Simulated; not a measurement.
Input and command of a calculation (plane waves; scalar-relativistic PAW potentials unless the input names others):

```yaml
crystal:
  lattice:
    - [0.0, 2.9515746001, 3.2622666633]
    - [2.9515746001, 0.0, 3.2622666633]
    - [2.9515746001, 2.9515746001, 0.0]
  atoms:
    - { symbol: Ga, position: [0.0, 0.0, 0.0] }
    - { symbol: Sb, position: [0.75, 0.75, 0.75] }
basis:
  ecutwfc: "400 K"
kpoints:
  mp_grid: { grid: [16, 16, 16] }
hamiltonian:
  xc: pbe
scf:
  occupations: { method: gaussian, width: 0.15 }
  max_iter: 60
output:
  forces: true
  eigenvalues: true
  stress: true
```

```bash
dft run input.yaml --threads 2 --pin off --max-ram 5120MiB --backend cpu --events-out ev --progress --plain --runs-dir out
```

What will the program do with this input?

The program refuses it, because of a cutoff in the wrong unit (basis.ecutwfc: 420 → "400 K"). With the sound run's settings it is accepted.

Abridged log:
```
Error: inconsistent input (basis.ecutwfc, kpoints): the smallest per-k basis holds n_pw = 0 plane waves (k-point 1, counted from 0 among those solved) but the deck needs at least 15 band(s) per channel, and no run solves more bands than the smallest per-k basis has plane waves; raise basis.ecutwfc until the smallest per-k basis, which caps the automatic band count, holds at least 15 plane waves
```